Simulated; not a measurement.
Ni₃Sn₄ single point

input.yaml

```yaml
crystal:
  lattice:
    - [6.06221299, 2.01494046, 0.0]
    - [6.06221299, -2.01494046, 0.0]
    - [1.34400256, 0.0, -5.00540032]
  atoms:
    - { symbol: Sn, position: [0.428, 0.428, 0.325] }
    - { symbol: Sn, position: [0.572, 0.572, 0.675] }
    - { symbol: Ni, position: [0.0, 0.0, 0.0] }
    - { symbol: Sn, position: [0.18, 0.18, 0.2] }
    - { symbol: Sn, position: [0.82, 0.82, 0.8] }
    - { symbol: Ni, position: [0.22, 0.22, 0.65] }
    - { symbol: Ni, position: [0.78, 0.78, 0.35] }
kpoints:
  mp_grid: { grid: [5, 5, 4], shift: [0, 0, 0] }
  band_path:
    path:
      - [0.0, 0.0, 0.0]
      - [0.27960987, -0.27960987, 0.0]
      - [-0.27960987, -0.72039013, 0.0]
      - [-0.5, -0.5, 0.0]
      - [0.0, 0.0, 0.0]
      - [-0.5, -0.5, -0.5]
      - [-0.26164659, -0.73835341, -0.5]
      - [0.26164659, -0.26164659, -0.5]
      - [0.0, 0.0, -0.5]
      - [0.0, 0.0, 0.0]
      - [0.0, -0.5, -0.5]
    npoints: 6
magnetization:
  spin_polarized: true
scf:
  occupations: { method: cold, width: 0.1135 }
  lower_state_search: "off"
  max_iter: 200
hamiltonian:
  pseudopotentials: { kind: paw }
  xc: r2scan
basis:
  ecutwfc: 500
  fft_grid_basis: typed
output:
  forces: true
  stress: true
  eigenvalues: true
  bader: true
  populations: true
  elf: true
  write_potential: true
  volumetric_format: npy
  dos:
    e_range: [-12, 8]
    de: 0.05
    projected: { site_lists: { Ni: [Ni], Sn: [Sn] } }
checkpoint:
  read: saved_state
```

The run starts from an earlier solution of this cell. The state carries no moments; the state need not be the lowest.

Excerpt of what it printed:

```
Pseudopotentials: kind: paw
Pseudopotential: Sn, paw, valence charge 14, recommended cutoff 500 eV (meta_gga), Sn.paw
Pseudopotential: Ni, paw, valence charge 18, recommended cutoff 500 eV (meta_gga), Ni.paw
Functional definition: r2SCAN
  exchange = r2scan_x(k0 = k0, k1 = k1, a1 = a1)
  correlation = r2scan_c
Crystal: 7 atoms, lattice volume = 122.282 Å³
Basis set: ecut = 500 eV, 3111 PW (Γ), exchange–correlation on 192×192×160 points (64 copies of the dense FFT grid, shifted against one another)
Bands: 66, of which v1, the nominal top of the filled ones, is band 55 counted from 1 (54 counted from 0)
Symmetry: 4 space group operations
Space group: C2/m (ITA 12), of the structure as read, at distance tolerance 5.0e-5 Å
k-points: 33 of 100
Initial density: read from a saved state, or passed on in memory by an earlier SCF of this step, an earlier step, the calling program or the single point that the run made first
Functional: x = r2scan, c = r2scan; τ floored in thin density (d = 2e-4 eV/Å³)
SCF iter   1: F=—  Δρ=3.57e-3  dr2=8.70e-3  dr2_τ=2.45e-3  dr2_m=0.00e0  M=0.000 μB ∫|m|=0.000 μB
SCF iter   2: F=—  S|Δr|=    0.00e0  Δρ=2.54e-3  dr2=3.57e-3  dr2_τ=4.71e-4  dr2_m=0.00e0  M=0.000 μB ∫|m|=0.000 μB
SCF iter   3: F=—  S|Δr|=    0.00e0  Δρ=1.65e-3  dr2=4.32e-3  dr2_τ=1.87e-4  dr2_m=0.00e0  M=0.000 μB ∫|m|=0.000 μB
SCF iter   4: F=—  S|Δr|=    0.00e0  Δρ=6.61e-4  dr2=1.49e-3  dr2_τ=5.08e-6  dr2_m=0.00e0  M=0.000 μB ∫|m|=0.000 μB
SCF iter   5: F=—  S|Δr|=    0.00e0  Δρ=2.16e-4  dr2=2.68e-4  dr2_τ=7.78e-7  dr2_m=0.00e0  M=0.000 μB ∫|m|=0.000 μB
SCF iter   6: F=—  S|Δr|=    0.00e0  Δρ=6.92e-5  dr2=5.36e-5  dr2_τ=7.87e-7  dr2_m=0.00e0  M=0.000 μB ∫|m|=0.000 μB
SCF iter   7: F=—  S|Δr|=    0.00e0  Δρ=6.25e-5  dr2=1.57e-5  dr2_τ=1.70e-7  dr2_m=0.00e0  M=0.000 μB ∫|m|=0.000 μB
SCF iter   8: F=—  S|Δr|=    0.00e0  Δρ=2.31e-5  dr2=2.62e-6  dr2_τ=3.88e-9  dr2_m=0.00e0  M=0.000 μB ∫|m|=0.000 μB
SCF iter   9: F=—  S|Δr|=    0.00e0  Δρ=6.36e-6  dr2=1.70e-7  dr2_τ=6.65e-10  dr2_m=0.00e0  M=0.000 μB ∫|m|=0.000 μB
SCF iter  10: F=-41691.2315 eV  S|Δr|=    0.00e0  Δρ=4.01e-6  dr2=7.01e-8  dr2_τ=8.94e-11  dr2_m=0.00e0  M=0.000 μB ∫|m|=0.000 μB
Magnetization: 0.0000 μB (55.0000 up, 55.0000 down)
Absolute magnetization: 0.0000 μB (∫|ρ↑−ρ↓|)
Spin contamination: 0.0000 ħ² per cell (⟨S²⟩ above its minimum at these occupations)
Per-site moments (μB) at R_I (Å): [(0.0, 1.0833), (0.0, 1.0833), (0.0, 1.0833), (0.0, 1.0322), (0.0, 1.0322), (0.0, 1.0322), (0.0, 1.0322)]
Free energy (F): -41691.2315 eV
Harris-Foulkes:  -41691.2315 eV  (|F-HF|=6.41e-8)
Internal energy: -41691.2296 eV  (E = F + TS)
E sigma→0 (E₀):  -41691.2308 eV
Entropy (-TS):   -0.0018 eV (-0.262 meV/atom)
Fermi energy:    14.7211 eV
Step filling:    the computed levels leave a gap of 0.0079 eV = 0.1 smearing widths at the electron count; against every level under it full and every level over it empty, smearing changes F+E_penalty+E_count by -1.488 meV and its σ→0 estimate by -0.877 meV
--- Per-component energies (eV) ---
  E_band       = -1246.7305
  E_kinetic    = 1611.1317
  E_local      = -16283.8172  (includes V_loc(G=0)·N_el)
  E_nonlocal   = 1806.9940
  E_hartree    = 7760.2912
  E_xc         = -1736.1480
  E_vxc        = -771.8442  (∫ρ·V_xc dr)
  E_paw        = -21595.5923  (= ΣΔE_a)
  E_vpaw       = -3182.6270  (= ΣTr[D̂ρ^β])
  E_aug_tail   = 0.0007  (compensation charges beyond the density's cutoff)
  E_vtau       = 52.8538  (kinetic-family band-sum trace: ∫τ·v_τ [+ j·A + Jᵃ·Aᵃ] dr)
  E_ewald      = -13256.1308
  E_core_change = 2.0411  (= ΣΔE_core)
  E_smearing   = -0.0018  (= −TS)
--- Stress (GPa, compression-positive) ---
        2.0489       0.0000      -1.4502
        0.0000       4.2716       0.0000
       -1.4502       0.0000       4.4524
  P = ⅓ Tr σ = 3.5910 GPa (35.910 kbar)
--- Löwdin populations: 7 sites ---
  site symbol       q [e]    m [muB]
     0     Sn     14.1712     0.0000
     1     Sn     14.1712     0.0000
     2     Ni     17.5901     0.0000
     3     Sn     14.1327     0.0000
     4     Sn     14.1327     0.0000
     5     Ni     17.5751     0.0000
     6     Ni     17.5751     0.0000
  spilling = 0.0059 (of n_electrons = 110.0000)
--- Bader charges: 7 sites ---
  site symbol  charge [e]  shift [e]    m [muB]
     0     Sn      0.2896     0.0016     0.0000
     1     Sn      0.2896     0.0016     0.0000
     2     Ni     -0.3954     0.0032     0.0000
     3     Sn      0.3236     0.0022     0.0000
     4     Sn      0.3236     0.0022     0.0000
     5     Ni     -0.4155     0.0022     0.0000
     6     Ni     -0.4155     0.0022     0.0000
```

Absolute energies hang on the potentials; compare differences alone.

Origin: a database entry at a rescaled volume. Caveats: the input typed no starting moments; the k mesh is coarse if the cell is a metal; atoms or cell far from equilibrium.

The run behind this (7 atoms in its input) took 2 min of wall time on one thread (processor not recorded). The program was a development build.
